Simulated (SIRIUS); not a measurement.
Crystal: CaF2.

```
CELL_PARAMETERS angstrom
3.74957 0.00000 0.00000
0.00000 3.74957 0.00000
0.00000 0.00000 3.02289
ATOMIC_POSITIONS crystal
Ca 0.00000 0.00000 0.50000
F 0.50000 0.00000 0.00000
F 0.00000 0.50000 0.00000
```

The cell comes from a database or a generator and needn't be the stable form of this composition.

Base run:

```yaml
Program: SIRIUS 7.12.0
Functional: LDA
Potentials_or_basis: all-electron FP-LAPW
Cutoff: 273 eV
Basis: apw+lo standard
k_mesh: 7 × 7 × 9
Occupations: fermi-dirac, width 0.05 eV
Spin: no spin polarisation
```

Its results: band gap on the k mesh 4.96 eV, indirect (least direct gap 5.51 eV).

Task: The run is repeated on the same cell with these changes: functional from LDA to PBEsol. What comes out?

Result: Band gap on the k mesh 5.11 eV, indirect (least direct gap 5.65 eV).

A k mesh can miss the band edges.

Wall time of the runs with 3 atoms in the input: LDA band structure, 3.3 min; PBEsol band structure, 3.7 min. They ran on one thread of Arm Neoverse V2. The times give a sense of scale, and aren't a controlled comparison. The hosts were shared, so the times are rough.
